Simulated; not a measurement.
YbP:

```
Yb P
1.0
     0.00000    2.77575    2.77575
     2.77575    0.00000    2.77575
     2.77575    2.77575    0.00000
Yb P
1 1
Direct
  0.50000 0.50000 0.50000
  0.00000 0.00000 0.00000
```

```yaml
Program: an electronic-structure code
Task: relaxation of cell and atoms
Functional: PBEsol
Dispersion: D3(BJ)
Potentials_or_basis: built-in PAW
Cutoff: "420 eV (not typed: the program's choice for these potentials)"
k_mesh: 8 × 8 × 8
Occupations: fermi-dirac, width 0.05 eV
Spin: collinear spin, ferromagnetic start
Starting_moments: "[1.0, 0.0] μB"
```

At the start: volume 21.39 Å³/atom.

Where does the relaxation end?

It ends after 5 steps and the volume is 20.03 Å³/atom (-6.3 %); space group Fm-3m (No. 225, to 0.05 Å); moment 0.00 μB per cell.

The path:
```csv
step,energy change (eV),largest force (eV/Å),volume (Å³)
1,0.0000,0.0000,42.77
2,-0.0225,0.0000,38.35
3,-0.0416,0.0000,40.22
4,-0.0418,0.0000,40.07
5,-0.0415,0.0000,40.07
```

Final structure:
```
CELL_PARAMETERS angstrom
0.00000 2.71595 2.71595
2.71595 0.00000 2.71595
2.71595 2.71595 0.00000
ATOMIC_POSITIONS crystal
Yb 0.50000 0.50000 0.50000
P 0.00000 0.00000 0.00000
```

Caveat: the plane-wave basis is chosen anew once the cell has moved, so the energies of steps on either side of that aren't comparable; without U or exact exchange the f levels are misplaced, which can close gaps and shift moments and volumes; the PAW data sets come from PBE, with cores solved anew for the run's functional, which leaves a small shift of forces and pressure; the starting moments weren't kept.

Run time: the PBEsol+D3(BJ) cell relaxation behind this (2 atoms in its input) took 14 s on 2 threads of Arm Neoverse V1, with a peak memory of 0.34 GiB. Command: `dft run input.yaml --threads 2 --pin off --max-ram 5632MiB --backend cpu --events-out ev --progress --plain --runs-dir out`. The host was shared, so the time is rough. The program was a development build.
